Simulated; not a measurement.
# KAgSe: testing the settings of optics runs, part 2 of 2

Aim: run 4 optics inputs for KAgSe as typed, and read from each log whether it ends well.

Plane waves, PAW; the settings change from run to run, as each input shows. Earlier steps stand in the parts before.

## (4) Input 3

Input file input.yaml:

```yaml
crystal:
  lattice:
    - [4.5096218011, 0.0, 0.0]
    - [0.0, 4.5096218011, 0.0]
    - [0.0, 0.0, 7.6890459002]
  atoms:
    - { symbol: K, position: [0.0, 0.5, 0.6619313499] }
    - { symbol: K, position: [0.5, 0.0, 0.3380686501] }
    - { symbol: Ag, position: [0.0, 0.0, 0.0] }
    - { symbol: Ag, position: [0.5, 0.5, 0.0] }
    - { symbol: Se, position: [0.0, 0.5, 0.2170669601] }
    - { symbol: Se, position: [0.5, 0.0, 0.7829330399] }
kpoints:
  mp_grid: { grid: [6, 6, 4] }
hamiltonian:
  xc: pbesol
scf:
  occupations: { method: fixed }
output:
  optics:
    e_range: [0, 20]
    de: 0.05
    sigma: 0.05
    scissors: 0.6
    scheme: gaussian
    bands: scf
  write_density: true
  write_potential: true
  elf: true
  volumetric_format: npy
```

The run is started by

```sh
> dft run input.yaml --threads 2 --pin off --max-ram 20275MiB --backend cpu --events-out ev --progress --plain --runs-dir out
```

Log:

```text
Engine: dft, x86_64-unknown-linux-gnu
Pseudopotentials: kind: paw
Pseudopotential: K, paw, valence charge 9, recommended cutoff 420 eV (normal), K.paw
Pseudopotential: Ag, paw, valence charge 19, recommended cutoff 420 eV (normal), Ag.paw
Pseudopotential: Se, paw, valence charge 16, recommended cutoff 420 eV (normal), Se.paw
Functional definition: PBEsol
  exchange = pbesol_x
  correlation = pbesol_c
Crystal: 6 atoms, lattice volume = 156.370 Å³
Basis set: ecut = 420 eV, 3033 PW (Γ)
Bands: 53, of which v1, the nominal top of the filled ones, is band 44 counted from 1 (43 counted from 0)
Symmetry: 16 space group operations
Space group: P4/nmm (ITA 129), of the structure as read, at distance tolerance 5.4e-5 Å
k-points: 30 of 144
Non-local potential: K, projectors of the file, l = 0: 3, l = 1: 2, l = 2: 2
Non-local potential: Ag, projectors of the file, l = 0: 3, l = 1: 2, l = 2: 2, l = 3: 1
Non-local potential: Se, projectors of the file, l = 0: 2, l = 1: 2, l = 2: 3, l = 3: 1
PAW form: soft (Blöchl's): semilocal exchange-correlation on the pseudo side does not see the compensation charge
PAW frozen core: K, regenerated for the run's functional, and the local potential with it (the file was generated under x = pbe(κ = 0.804, μ = 0.2195149727645171), c = pbe(β = 0.06672455060314922))
PAW frozen core: Ag, regenerated for the run's functional, and the local potential with it (the file was generated under x = pbe(κ = 0.804, μ = 0.2195149727645171), c = pbe(β = 0.06672455060314922))
PAW frozen core: Se, regenerated for the run's functional, and the local potential with it (the file was generated under x = pbe(κ = 0.804, μ = 0.2195149727645171), c = pbe(β = 0.06672455060314922))
PAW one-centre angular grid: K, 110 points (default); XC on 64 Gauss nodes
PAW one-centre angular grid: Ag, 590 points (default); XC on 64 Gauss nodes
PAW one-centre angular grid: Se, 590 points (default); XC on 64 Gauss nodes
Initial density: superposition of atomic densities (neutral atoms: chi_scale 0, normalization atom), corrected by the library's trained network
Initial wavefunctions: pseudopotential atomic-orbital guess
Functional: x = pbesol(κ = 0.804, μ = 0.12345679012345678), c = pbesol(β = 0.046)
SCF iter   1: F=—  HF=-28928.833158 eV  |F-HF|=—  |Δ(HF+E_count)|=         —  Δρ=4.78e-3  dr2=4.27e-2  ethr=1.77e-3  ⟨swp⟩=4.9  Hψ=4646  notcnv=0  defer=197
preconditioner: auto → Resta (q_TF=auto, 2.479 Å⁻¹)  ε∞=4.6  [insulator: Δε(μ)=0.330 eV  Ē_g=10.878 eV  n_scr=38 (ndim 8)  ℏωp=20.6 eV  f_vac=0.125  ε∞_Penn≈4.6]
SCF iter   2: F=—  HF=-28928.822353 eV  |F-HF|=—  |Δ(HF+E_count)|=   1.08e-2  Δρ=1.66e-3  dr2=5.89e-3  ethr=4.85e-5  ⟨swp⟩=2.0  Hψ=2370  notcnv=0  defer=210
SCF iter   3: F=—  HF=-28928.821124 eV  |F-HF|=—  |Δ(HF+E_count)|=   1.23e-3  Δρ=6.61e-4  dr2=8.20e-4  ethr=6.69e-6  ⟨swp⟩=2.1  Hψ=1916  notcnv=0  defer=210
SCF iter   4: F=—  HF=-28928.821125 eV  |F-HF|=—  |Δ(HF+E_count)|=   1.68e-6  Δρ=2.14e-4  dr2=7.69e-5  ethr=9.32e-7  ⟨swp⟩=2.0  Hψ=2079  notcnv=0  defer=209
SCF iter   5: F=—  HF=-28928.821172 eV  |F-HF|=—  |Δ(HF+E_count)|=   4.69e-5  Δρ=4.18e-5  dr2=4.60e-6  ethr=8.74e-8  ⟨swp⟩=2.1  Hψ=2054  notcnv=0  defer=106
SCF iter   6: F=—  HF=-28928.821185 eV  |F-HF|=—  |Δ(HF+E_count)|=   1.27e-5  Δρ=1.55e-5  dr2=5.82e-7  ethr=5.23e-9  ⟨swp⟩=2.0  Hψ=2567  notcnv=0  defer=103
SCF iter   7: F=—  HF=-28928.821185 eV  |F-HF|=—  |Δ(HF+E_count)|=   1.34e-7  Δρ=9.24e-6  dr2=1.66e-7  ethr=6.62e-10  ⟨swp⟩=2.0  Hψ=2567  notcnv=0  defer=103
SCF iter   8: F=—  HF=-28928.821185 eV  |F-HF|=—  |Δ(HF+E_count)|=   1.32e-7  Δρ=2.48e-6  dr2=1.73e-8  ethr=1.89e-10  ⟨swp⟩=2.0  Hψ=2463  notcnv=0  defer=103
SCF iter   9: F=—  HF=-28928.821185 eV  |F-HF|=—  |Δ(HF+E_count)|=   2.73e-8  Δρ=6.03e-7  dr2=9.78e-10  ethr=1.96e-11  ⟨swp⟩=2.0  Hψ=2207  notcnv=0  defer=103
SCF iter  10: F=—  HF=-28928.821185 eV  |F-HF|=—  |Δ(HF+E_count)|=  5.17e-10  Δρ=1.72e-7  dr2=8.87e-11  ethr=1.11e-12  ⟨swp⟩=2.0  Hψ=2567  notcnv=0  defer=103
SCF iter  11: F=-28928.821185 eV  HF=-28928.821185 eV  |F-HF|=7.28e-12  |Δ(HF+E_count)|=  3.64e-11  Δρ=6.85e-8  dr2=8.80e-12  ethr=1.00e-12  ⟨swp⟩=11.3  Hψ=6327  notcnv=0
SCF 1 converged in 11 iterations: F = -28928.821185 eV  dr2 = 8.80e-12
Optics k sum: 0 of 30 k-points
[...]
SCF converged after 11 iterations
Free energy (F): -28928.821185 eV
Harris-Foulkes:  -28928.821185 eV  (|F-HF|=7.28e-12)
Internal energy: -28928.821185 eV  (E = F + TS)
E sigma→0 (E₀):  -28928.821185 eV
Fermi energy:    7.836502 eV
--- Per-component energies (eV) ---
  E_band       = -1683.850948
  E_kinetic    = 1800.700853
  E_local      = -14864.890618  (includes V_loc(G=0)·N_el)
  E_nonlocal   = -988.636003
  E_hartree    = 6905.725087
  E_xc         = -839.469885
  E_vxc        = -990.318924  (∫ρ·V_xc dr)
  E_paw        = -12932.647640  (= ΣΔE_a)
  E_vpaw       = -452.156178  (= ΣTr[D̂ρ^β])
  E_aug_tail   = -0.000576  (compensation charges beyond the density's cutoff)
  E_ewald      = -8012.480553
  E_core_change = 2.878149  (= ΣΔE_core)
  E_smearing   = -0.000000  (= −TS)
  E_closure    = -0.000000  (closes the sum)
  Σ components = -28928.821185   (vs F -28928.821185, Δ=0.00e0)
--- Band table (eV; the first three rows and the last of 30) ---
  k-point 0: bands = ["-82.9128", "-82.9103", "-46.4502", "-46.4501", "-46.4501", "-46.4459", "-46.4260", "-46.4260", "-39.0240", "-39.0240", "-39.0179", "-39.0179", "-39.0179", "-39.0179", "-38.9970", "-38.9970", "-38.9965", "-38.9964", "-22.0811", "-22.0598", "-5.7662", "-5.7093", "-5.6883", "-5.6883", "-5.6102", "-5.6102", "-4.4065", "-4.0752", "3.1787", "3.4187", "3.5530", "3.5530", "3.7077", "4.4269", "4.4269", "4.7233", "5.0644", "5.2307", "5.5153", "6.4230", "6.4230", "7.2093", "7.8365", "7.8365", "8.2249", "10.4689", "11.1448", "11.7184", "12.5336", "12.5336", "12.9624", "13.7243", "14.2882"]
  k-point 1: bands = ["-82.9128", "-82.9103", "-46.4502", "-46.4501", "-46.4501", "-46.4459", "-46.4260", "-46.4260", "-39.0240", "-39.0240", "-39.0179", "-39.0179", "-39.0179", "-39.0179", "-38.9970", "-38.9970", "-38.9965", "-38.9964", "-22.0810", "-22.0599", "-5.7684", "-5.7265", "-5.6887", "-5.6887", "-5.6098", "-5.6098", "-4.3440", "-4.1071", "3.1727", "3.3592", "3.5570", "3.5570", "3.7078", "4.4275", "4.4275", "4.7257", "5.0644", "5.2142", "5.5153", "6.4091", "6.4091", "6.9801", "7.8222", "7.8222", "8.8467", "10.5636", "10.9265", "11.3588", "12.8140", "12.8394", "12.8394", "14.2428", "14.4028"]
  k-point 2: bands = ["-82.9128", "-82.9103", "-46.4502", "-46.4501", "-46.4501", "-46.4459", "-46.4260", "-46.4260", "-39.0240", "-39.0240", "-39.0179", "-39.0179", "-39.0179", "-39.0179", "-38.9970", "-38.9970", "-38.9965", "-38.9964", "-22.0809", "-22.0600", "-5.7700", "-5.7438", "-5.6892", "-5.6892", "-5.6094", "-5.6094", "-4.2419", "-4.1792", "3.1808", "3.2864", "3.5610", "3.5610", "3.7078", "4.4280", "4.4280", "4.7281", "5.0644", "5.1936", "5.5153", "6.3953", "6.3953", "6.8623", "7.8083", "7.8083", "9.6085", "10.4148", "10.8225", "10.9080", "12.8043", "13.5006", "13.5006", "13.9067", "13.9067"]
  k-point 29: bands = ["-82.9115", "-82.9115", "-46.4523", "-46.4523", "-46.4480", "-46.4480", "-46.4240", "-46.4240", "-39.0240", "-39.0240", "-39.0180", "-39.0180", "-39.0179", "-39.0179", "-38.9970", "-38.9970", "-38.9964", "-38.9964", "-22.0645", "-22.0645", "-5.7734", "-5.7734", "-5.6971", "-5.6971", "-5.6611", "-5.6611", "-4.0755", "-4.0755", "3.3393", "3.3393", "4.1708", "4.1708", "4.2606", "4.2606", "4.2636", "4.2636", "4.8276", "4.8276", "5.6980", "5.6980", "5.9725", "5.9725", "6.1332", "6.1332", "11.4956", "11.4956", "11.9450", "11.9450", "11.9746", "11.9746", "13.7624", "13.7624", "15.6975"]
```

Wall time 44 s (2 threads of AMD EPYC 7R13 (Zen 3), shared host); peak memory 1.3 GiB.

optics.tsv begins:

```
# eps_inf(xx yy zz) = 6.177960 6.177960 5.586946
# eps_inf_bands = summed_by_request
# eps_inf_summed_bands(xx yy zz) = 6.177960 6.177960 5.586946
# eps2_relative_error = 0.0027
# eps_inf_relative_error = 0.0037
# f_sum_n_eff(xx yy zz) = 16.299865 16.299865 16.046800 of n_electrons = 88.000000
# n_bands = 53
# valid_up_to_ev = 6.542690
# least_direct_gap_ev = 3.883588e-1 at k(fractional) = 0.000000 0.000000 0.000000, k_point = 0, channel = 0, bands = 43 44 (counted from 0)
```

The dielectric function from optics.tsv (yy equals xx), one row in 8 (narrow peaks fall between the rows), cut at 6.5 eV, above which the bands summed leave lines out:

```csv
E (eV),ε₂ xx,ε₂ zz,ε₁ xx,ε₁ zz
0.80,0.00,0.00,6.94,5.83
1.20,2.41,0.08,7.01,6.27
1.60,2.21,0.44,5.92,7.09
2.00,2.05,1.68,5.73,7.03
2.40,2.28,2.21,5.80,6.81
2.80,2.19,2.54,5.81,6.86
3.20,2.06,3.19,6.84,7.62
3.60,4.65,7.16,5.19,7.13
4.00,3.58,5.88,5.63,4.91
4.40,4.44,6.27,6.26,4.82
4.80,7.46,7.91,3.29,4.24
5.20,4.89,7.01,5.50,2.47
5.60,7.87,7.51,2.99,-0.15
6.00,7.75,4.06,1.50,0.43
6.40,6.90,4.70,0.64,0.28
```

Tallest peaks of ε₂ in the range shown (mean of the periodic axes): 7.9 at 4.75 eV, 8.8 at 5.40 eV, 8.0 at 5.65 eV.

## (5) Input 4

Edit input.yaml of step 4 so:

```diff
@@ -13,5 +13,5 @@
 kpoints:
-  mp_grid: { grid: [6, 6, 4] }
+  mp_grid: { grid: [4, 4, 2] }
 hamiltonian:
-  xc: pbesol
+  xc: r2scan
 scf:
@@ -20,6 +20,6 @@
   optics:
-    e_range: [0, 20]
-    de: 0.05
-    sigma: 0.05
-    scissors: 0.6
+    e_range: [0, 15]
+    de: 0.1
+    sigma: 0.15
+    scissors: 1.5
     scheme: gaussian
```

The run is started by

```sh
> dft run input.yaml --threads 2 --pin off --max-ram 20275MiB --backend cpu --events-out ev --progress --plain --runs-dir out
```

Log:

```text
[... 11 set-up lines as earlier in the session ...]
Crystal: 6 atoms, lattice volume = 156.370 Å³
Basis set: ecut = 500 eV, 3969 PW (Γ), exchange–correlation on 144×144×240 points (64 copies of the dense FFT grid, shifted against one another)
Bands: 53, of which v1, the nominal top of the filled ones, is band 44 counted from 1 (43 counted from 0)
[... 2 set-up lines as earlier in the session ...]
k-points: 12 of 32
[... 13 set-up lines as earlier in the session ...]
SCF iter   1: F=—  HF=-29253.886624 eV  |F-HF|=—  |Δ(HF+E_count)|=         —  Δρ=6.89e-3  dr2=7.80e-2  dr2_τ=1.20e-2  ethr=1.77e-3  ⟨swp⟩=5.0  Hψ=1867  notcnv=0  defer=83
preconditioner: auto → Resta (q_TF=auto, 2.479 Å⁻¹)  ε∞=4.1  [insulator: Δε(μ)=1.017 eV  Ē_g=11.749 eV  n_scr=38 (ndim 8)  ℏωp=20.6 eV  f_vac=0.126  ε∞_Penn≈4.1]
SCF iter   2: F=—  HF=-29253.901576 eV  |F-HF|=—  |Δ(HF+E_count)|=   1.50e-2  Δρ=3.19e-3  dr2=1.26e-2  dr2_τ=1.56e-3  ethr=8.86e-5  ⟨swp⟩=2.0  Hψ=977  notcnv=0  defer=81
SCF iter   3: F=—  HF=-29253.901500 eV  |F-HF|=—  |Δ(HF+E_count)|=   7.60e-5  Δρ=1.22e-3  dr2=2.51e-3  dr2_τ=7.50e-5  ethr=1.43e-5  ⟨swp⟩=2.0  Hψ=683  notcnv=0  defer=84
SCF iter   4: F=—  HF=-29253.901418 eV  |F-HF|=—  |Δ(HF+E_count)|=   8.20e-5  Δρ=2.75e-4  dr2=1.02e-4  dr2_τ=5.09e-6  ethr=2.85e-6  ⟨swp⟩=2.0  Hψ=833  notcnv=0  defer=84
SCF iter   5: F=—  HF=-29253.901465 eV  |F-HF|=—  |Δ(HF+E_count)|=   4.65e-5  Δρ=4.15e-5  dr2=3.86e-6  dr2_τ=2.60e-7  ethr=1.16e-7  ⟨swp⟩=2.1  Hψ=873  notcnv=0  defer=80
SCF iter   6: F=—  HF=-29253.901493 eV  |F-HF|=—  |Δ(HF+E_count)|=   2.79e-5  Δρ=1.07e-5  dr2=1.77e-7  dr2_τ=8.98e-9  ethr=4.38e-9  ⟨swp⟩=2.0  Hψ=882  notcnv=0  defer=43
SCF iter   7: F=—  HF=-29253.901493 eV  |F-HF|=—  |Δ(HF+E_count)|=   1.05e-7  Δρ=4.62e-6  dr2=5.19e-8  dr2_τ=2.71e-9  ethr=2.01e-10  ⟨swp⟩=2.0  Hψ=1074  notcnv=0  defer=43
SCF iter   8: F=—  HF=-29253.901493 eV  |F-HF|=—  |Δ(HF+E_count)|=   4.06e-9  Δρ=1.62e-6  dr2=4.71e-9  dr2_τ=3.43e-10  ethr=5.90e-11  ⟨swp⟩=2.0  Hψ=1025  notcnv=0  defer=43
SCF iter   9: F=—  HF=-29253.901493 eV  |F-HF|=—  |Δ(HF+E_count)|=   2.18e-9  Δρ=4.96e-7  dr2=4.09e-10  dr2_τ=2.14e-11  ethr=5.35e-12  ⟨swp⟩=2.0  Hψ=1025  notcnv=0  defer=43
SCF iter  10: F=—  HF=-29253.901493 eV  |F-HF|=—  |Δ(HF+E_count)|=  2.87e-10  Δρ=1.12e-7  dr2=2.21e-11  dr2_τ=1.96e-12  ethr=1.00e-12  ⟨swp⟩=2.4  Hψ=823  notcnv=0  defer=43
SCF iter  11: F=-29253.901493 eV  HF=-29253.901493 eV  |F-HF|=7.28e-12  |Δ(HF+E_count)|=  2.55e-11  Δρ=2.96e-8  dr2=1.40e-12  dr2_τ=1.07e-13  ethr=1.00e-12  ⟨swp⟩=10.4  Hψ=2298  notcnv=0
SCF 1 converged in 11 iterations: F = -29253.901493 eV  dr2 = 1.40e-12
Optics k sum: 0 of 12 k-points
[...]
SCF converged after 11 iterations
Free energy (F): -29253.901493 eV
Harris-Foulkes:  -29253.901493 eV  (|F-HF|=7.28e-12)
Internal energy: -29253.901493 eV  (E = F + TS)
E sigma→0 (E₀):  -29253.901493 eV
Fermi energy:    7.725138 eV
--- Per-component energies (eV) ---
  E_band       = -1751.548121
  E_kinetic    = 1804.712104
  E_local      = -14872.625491  (includes V_loc(G=0)·N_el)
  E_nonlocal   = -998.104237
  E_hartree    = 6925.694819
  E_xc         = -820.902668
  E_vxc        = -1108.901449  (∫ρ·V_xc dr)
  E_paw        = -13275.254636  (= ΣΔE_a)
  E_vpaw       = -498.306109  (= ΣTr[D̂ρ^β])
  E_aug_tail   = -0.000297  (compensation charges beyond the density's cutoff)
  E_vtau       = 70.287775  (kinetic-family band-sum trace: ∫τ·v_τ [+ j·A + Jᵃ·Aᵃ] dr)
  E_ewald      = -8012.480553
  E_core_change = -4.940532  (= ΣΔE_core)
  E_smearing   = -0.000000  (= −TS)
  E_closure    = -0.000000  (closes the sum)
  Σ components = -29253.901493   (vs F -29253.901493, Δ=0.00e0)
--- Band table (eV; the first three rows and the last of 12) ---
  k-point 0: bands = ["-85.5625", "-85.5600", "-48.2247", "-48.2247", "-48.2188", "-48.2144", "-48.2005", "-48.2005", "-39.7256", "-39.7256", "-39.7199", "-39.7199", "-39.7198", "-39.7198", "-39.6978", "-39.6977", "-39.6976", "-39.6976", "-23.6361", "-23.6162", "-6.4797", "-6.4247", "-6.3965", "-6.3965", "-6.3222", "-6.3222", "-4.8729", "-4.5491", "3.0479", "3.2008", "3.3254", "3.3254", "3.5079", "4.2138", "4.2138", "4.5298", "4.8377", "5.1275", "5.2754", "6.3225", "6.3225", "7.1243", "7.7251", "7.7251", "8.6616", "10.8136", "11.6931", "12.1585", "12.9599", "12.9599", "13.3831", "14.1634", "14.7989"]
  k-point 1: bands = ["-85.5625", "-85.5600", "-48.2247", "-48.2247", "-48.2188", "-48.2144", "-48.2005", "-48.2005", "-39.7256", "-39.7256", "-39.7199", "-39.7199", "-39.7198", "-39.7198", "-39.6978", "-39.6977", "-39.6976", "-39.6976", "-23.6359", "-23.6164", "-6.4736", "-6.4618", "-6.3974", "-6.3974", "-6.3214", "-6.3214", "-4.7251", "-4.6450", "3.0573", "3.0762", "3.3333", "3.3333", "3.5080", "4.2151", "4.2151", "4.5336", "4.8377", "5.1113", "5.2754", "6.2960", "6.2960", "6.8003", "7.6997", "7.6997", "10.0016", "10.9563", "11.1938", "11.2930", "13.1866", "14.0003", "14.0003", "14.3303", "14.3303"]
  k-point 2: bands = ["-85.5621", "-85.5603", "-48.2213", "-48.2212", "-48.2181", "-48.2150", "-48.2042", "-48.2041", "-39.7256", "-39.7256", "-39.7199", "-39.7199", "-39.7199", "-39.7198", "-39.6977", "-39.6977", "-39.6976", "-39.6976", "-23.6318", "-23.6177", "-6.5364", "-6.4801", "-6.4115", "-6.3795", "-6.3517", "-6.3268", "-4.6922", "-4.4803", "3.3303", "3.3675", "3.3992", "3.4219", "3.7411", "4.0241", "4.1972", "4.4443", "4.6546", "4.8411", "4.9706", "5.2804", "6.6955", "6.8091", "7.0496", "7.5305", "9.8013", "11.1763", "11.8118", "12.6045", "12.7460", "12.9350", "13.1763", "14.7587", "14.9012"]
  k-point 11: bands = ["-85.5612", "-85.5612", "-48.2271", "-48.2271", "-48.2166", "-48.2166", "-48.1985", "-48.1985", "-39.7255", "-39.7255", "-39.7199", "-39.7199", "-39.7199", "-39.7199", "-39.6977", "-39.6977", "-39.6976", "-39.6976", "-23.6207", "-23.6207", "-6.4758", "-6.4758", "-6.4171", "-6.4171", "-6.3691", "-6.3691", "-4.5398", "-4.5398", "3.2094", "3.2094", "3.9666", "3.9666", "4.0466", "4.0466", "4.0631", "4.0631", "4.6115", "4.6115", "5.6372", "5.6372", "5.8595", "5.8595", "5.9676", "5.9676", "11.8294", "11.8294", "12.3125", "12.3125", "12.4470", "12.4470", "14.3818", "14.3818", "16.2334"]
```

Run time: 39 s. Hardware: 2 threads of AMD EPYC 7R13 (Zen 3), shared host; peak memory 1.4 GiB.

From the head of optics.tsv:

```
# eps_inf(xx yy zz) = 4.132378 4.132378 4.077361
# eps_inf_bands = summed_by_request
# eps_inf_summed_bands(xx yy zz) = 4.132378 4.132378 4.077361
# eps2_relative_error = 0.0036
# eps_inf_relative_error = 0.0037
# f_sum_n_eff(xx yy zz) = 16.555410 16.555410 16.443814 of n_electrons = 88.000000
# n_bands = 53
# valid_up_to_ev = 7.680624
# least_direct_gap_ev = 9.364593e-1 at k(fractional) = 0.000000 0.000000 0.000000, k_point = 0, channel = 0, bands = 43 44 (counted from 0)
```

The dielectric function from optics.tsv (yy equals xx), one row in 4 (narrow peaks fall between the rows), cut at 7.6 eV, above which the bands summed leave lines out:

```csv
E (eV),ε₂ xx,ε₂ zz,ε₁ xx,ε₁ zz
2.00,0.00,0.00,4.76,4.53
2.40,0.28,0.00,5.54,4.82
2.80,1.32,0.07,5.24,5.34
3.20,1.41,0.87,4.96,6.01
3.60,1.51,1.51,5.01,5.88
4.00,1.71,1.86,5.01,5.93
4.40,1.79,2.24,5.34,6.34
4.80,3.21,3.78,6.14,7.35
5.20,3.23,5.66,4.79,5.22
5.60,3.62,5.55,5.46,4.69
6.00,5.63,6.55,5.56,3.98
6.40,4.65,6.72,3.30,1.83
6.80,6.58,7.28,4.68,0.98
7.20,7.07,4.36,2.35,-1.17
7.60,7.10,4.17,0.80,0.46
```

Tallest peaks of ε₂ in the range shown (mean of the periodic axes): 6.5 at 6.10 eV, 7.1 at 6.90 eV, 6.1 at 7.50 eV.

## (6) Summary

What follows sums up all 2 parts.

| input | settings | ended | result | fault | time |
| --- | --- | --- | --- | --- | --- |
| 1 | r2SCAN, 4×4×2, fermi-dirac width 5 eV, scissors 0 eV | converged | ε∞ 3.35 (xx, yy), 3.34 (zz); tallest peak of ε₂: 1.5 at 9.80 eV (range ends at 10.0 eV) | a broadening of 5 eV washes out every line | 1.7 min |
| 2 | PBE, 4×4×2, gaussian width 0.03 eV, scissors 0 eV | converged | ε∞ 7.82 (xx, yy), 7.00 (zz); tallest peak of ε₂: 8.7 at 4.90 eV (the range starts at 2.0 eV, above the onset) |  | 62 s |
| 3 | PBEsol, 6×6×4, gaussian width 0.05 eV, scissors 0.6 eV | converged | ε∞ 6.18 (xx, yy), 5.59 (zz); tallest peak of ε₂: 8.8 at 5.40 eV (complete to 6.5 eV) |  | 44 s |
| 4 | r2SCAN, 4×4×2, gaussian width 0.15 eV, scissors 1.5 eV | converged | ε∞ 4.13 (xx, yy), 4.08 (zz); tallest peak of ε₂: 7.1 at 6.90 eV (complete to 7.6 eV) |  | 39 s |

4 converged. Among the runs without a faulty setting ε∞ spans 4.11 (r2SCAN, scissors 1.5 eV) to 7.55 (PBE, scissors 0 eV); the bands summed and other settings may differ too, as the inputs show. These numbers test the settings; they aren't properties of the solid.
